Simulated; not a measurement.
LaPd3, DFT, PBEsol, PAW with the program's default frozen-core files, scalar-relativistic, run on 1 thread of Arm Neoverse V2 on a shared host.

The cell comes from COD entry 1523422, which wasn't checked; take it as a given geometry. The listed cell was then made from it by scaling, straining or moving an atom.

Command: `dft run input.yaml --threads 1 --pin off --max-ram 4096MiB --backend cpu --events-out ev --progress --plain --runs-dir out`

```yaml
crystal:
  lattice:
    - [4.18572, 0.0, 0.0]
    - [0.0, 4.18572, 0.0]
    - [0.0, 0.0, 4.228]
  atoms:
    - { symbol: La, position: [0.0, 0.0, 0.0] }
    - { symbol: Pd, position: [0.0, 0.5, 0.5] }
    - { symbol: Pd, position: [0.5, 0.0, 0.5] }
    - { symbol: Pd, position: [0.5, 0.5, 0.0] }
kpoints:
  mp_grid: { grid: [9, 9, 9] }
scf:
  occupations: { method: fermi_dirac, width: 0.03 }
hamiltonian:
  xc: pbesol
  pseudopotentials: { kind: paw }
output:
  forces: true
  stress: true
  eigenvalues: true
  efg: { contact_densities: true }
```

Task: How large is the problem that the program sets up?

Result: 75 irreducible k-points, 1415 plane waves at Γ, 39 bands.

Task: About how long does it take, and how much memory does it use?

Result: 14 s of wall time for 7 SCF iterations, with a peak of 0.51 GiB. Times on shared machines scatter by tens of per cent.

Task: And the same cell and mesh by crystal-made all-electron datasets, asked for forces, stress, eigenvalues, efg, on the same hardware?

Result: 31 s, peak memory 0.83 GiB.
